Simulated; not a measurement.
# Why doesn't this MnF$_{2}$ calculation finish?

We look at MnF$_{2}$: a measured crystal structure (space group P4_2/mnm), with 6 atoms per cell. Source: COD entry 1530081; it may be a high-temperature, high-pressure or metastable form.

Computed with DFT, PBE, PAW, plane waves, scalar-relativistic in a development build ahead of 0.2.0.

```yaml
crystal:
  lattice:
    - [4.8509, 0.0, 0.0]
    - [0.0, 4.8509, 0.0]
    - [0.0, 0.0, 3.3043]
  atoms:
    - { symbol: F, position: [0.3046, 0.3046, 0.0] }
    - { symbol: F, position: [0.1954, 0.8046, 0.5] }
    - { symbol: F, position: [0.6954, 0.6954, 0.0] }
    - { symbol: F, position: [0.8046, 0.1954, 0.5] }
    - { symbol: Mn, position: [0.0, 0.0, 0.0], spin: 4.5 }
    - { symbol: Mn, position: [0.5, 0.5, 0.5], spin: -4.5 }
magnetization:
  spin_polarized: true
hamiltonian:
  xc: pbe
  pseudopotentials: { kind: paw }
basis:
  ecutwfc: 420
kpoints:
  mp_grid: { grid: [5, 5, 7] }
scf:
  occupations: { method: fermi_dirac, width: 0.05 }
  lower_state_search: "off"
  algorithm: density_mixing
  max_iter: 60
  mixing: { algorithm: anderson, ndim: 1, beta: 0.5, preconditioner: none }
output:
  forces: true
  stress: true
```

The starting density is a sum of atomic densities.

A semilocal functional without U tends to delocalise d and f electrons, and can give a metal where the real compound is an insulator. Gaps of semilocal functionals run low against measured ones. Only one magnetic start was run, with no search, so the state need not be the lowest.

Command:
```sh
dft run input.yaml --threads 2 --pin off --max-ram 5120MiB --backend cpu --events-out ev --progress --plain --runs-dir out
```

Wall time and machine: 98 s on 2 threads of Arm Neoverse V1, on a shared host, peak memory 0.42 GiB.

```
iteration  Harris–Foulkes energy + 11070 (eV)  largest residual (eV)  M (μB)  absolute moment (μB)
        1                              0.1274               5.27e+02    0.00                  1.63
        2                           -283.9022               9.85e+02    0.00                  0.70
        3                           -249.2605               1.31e+03    0.00                  0.73
        4                           -483.6148               1.31e+03    0.00                  0.70
        5                           -232.9380               1.28e+03    0.00                  0.86
        6                           -476.3116               1.29e+03    0.00                  0.93
       12                           -475.0511               1.28e+03    0.00                  1.79
       17                           -226.8855               1.27e+03    0.00                  3.44
       22                           -444.4451               1.26e+03    0.00                  3.49
       28                           -379.8641               1.21e+03    0.00                  4.12
       33                           -246.2346               1.28e+03    0.00                  2.96
       39                           -245.5940               1.29e+03    0.00                  0.26
       44                           -484.0093               1.29e+03    0.00                  0.02
       49                           -245.5974               1.29e+03    0.00                  0.01
       55                           -245.5937               1.29e+03    0.00                  0.00
       56                           -484.0099               1.29e+03    0.00                  0.00
       57                           -245.5915               1.29e+03    0.00                  0.00
       58                           -484.0037               1.29e+03    0.00                  0.00
       59                           -245.7131               1.29e+03    0.00                  0.00
       60                           -484.2391               1.29e+03    0.00                  0.00
```

The run ends with: did not converge after 60 iterations: dr2 = 1.29e3 (threshold 1.00e-7), under the density mixer `anderson` [...]

Q: What is going wrong, and which changes make it converge?

A: The run falls into a cycle of 2 steps and the residual stays around 1e+03 eV: the energy estimate swings by 240 eV, as each step overshoots and the next one undoes it. The setting at fault is “linear mixing, β 0.5, no preconditioner”: with the default settings (MSR1 mixing, preconditioner Resta) the same cell converges in 12 iterations, antiferromagnetic, site moments Mn5 4.13, Mn6 -4.13 μB, total 0.00 μB per cell, a gap of 2.18 eV on the k-mesh. Simple mixing is stable only while β stays under 2 divided by the largest eigenvalue of the (preconditioned) dielectric matrix; here it overshoots. Changes that cure it: Kerker preconditioner added (39 iterations); mixing history raised to 8 (16 iterations); a switch to direct minimisation allowed after 20 iterations, with a limit of 60 (59 iterations). Makes the iteration stable but too slow for the limit: β lowered to 0.125 (not converged after 60 iterations).
